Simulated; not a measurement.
## ⁸⁷Sr NMR of the central transition in SrAlH5

Cell: a structure deposited in the COD, ions relaxed with PBE at fixed cell.

```cif
data_SrAlH5
_symmetry_space_group_name_H-M 'Pbcm'
_symmetry_Int_Tables_number 57
_cell_length_a 4.6226
_cell_length_b 12.6213
_cell_length_c 5.0321
_cell_angle_alpha 90.000
_cell_angle_beta 90.000
_cell_angle_gamma 90.000
loop_
_atom_site_label
_atom_site_type_symbol
_atom_site_symmetry_multiplicity
_atom_site_Wyckoff_symbol
_atom_site_fract_x
_atom_site_fract_y
_atom_site_fract_z
Sr Sr 4 d 0.2786 0.9040 0.2500
Al Al 4 d 0.2802 0.1644 0.2500
H9 H 4 c 0.4577 0.2500 0.0000
H13 H 4 d 0.3963 0.5921 0.2500
H17 H 4 d 0.0126 0.7390 0.2500
H21 H 8 e 0.1823 0.0786 0.4991
```

One atom of each set is listed.

Level of theory: DFT, PBE, plane waves and PAW, scalar-relativistic, 420 eV cutoff, Γ-centred 6×3×6 k-points, Fermi–Dirac smearing 0.02 eV.

⁸⁷Sr has I = 9/2 and Q = 305.0 mb (Pyykkö 2018); at 7.05 T its Larmor frequency is ν₀ = 13.1 MHz. Only the quadrupole interaction is simulated: positions count from each site's isotropic chemical shift, and J coupling is left out, as are shift anisotropy and dipolar coupling, which fast spinning averages.

Simulated pattern of one Sr site (fast magic-angle spinning, Gaussian broadening 0.09 kHz):

(offset (kHz), height): (-5.136, 0), (-4.926, 4), (-4.716, 7), (-4.507, 6), (-4.297, 7), (-4.088, 7), (-3.878, 7), (-3.668, 8), (-3.459, 8), (-3.249, 31), (-3.040, 83), (-2.830, 72), (-2.620, 54), (-2.411, 49), (-2.201, 47), (-1.992, 46), (-1.782, 47), (-1.573, 50), (-1.363, 55), (-1.153, 65), (-0.944, 100), (-0.734, 88), (-0.525, 25), (-0.315, 0)

Q: Which |C_Q| and η does the pattern imply?

A: The pattern spans 4.39 kHz before broadening and its centre of gravity is at -1.98 kHz, which fixes P_Q; the places of the horns and steps fix η. That gives P_Q = 4.32 MHz, |C_Q| = 4.31 MHz and η = 0.11. The sign of C_Q can't be read from the pattern.

Without spin–orbit coupling (the program notes it for Sr) the gradients can shift by some per cent, and by up to a factor of two, as the program warns.

The run behind this (28 atoms in its input) took 3.9 min of wall time on one thread of Arm Neoverse V1. The command was `dft run input.yaml --threads 1 --pin off --max-ram 2560MiB --backend cpu --events-out ev --progress --plain --runs-dir out`. The host was shared with other jobs. The program was a development build.
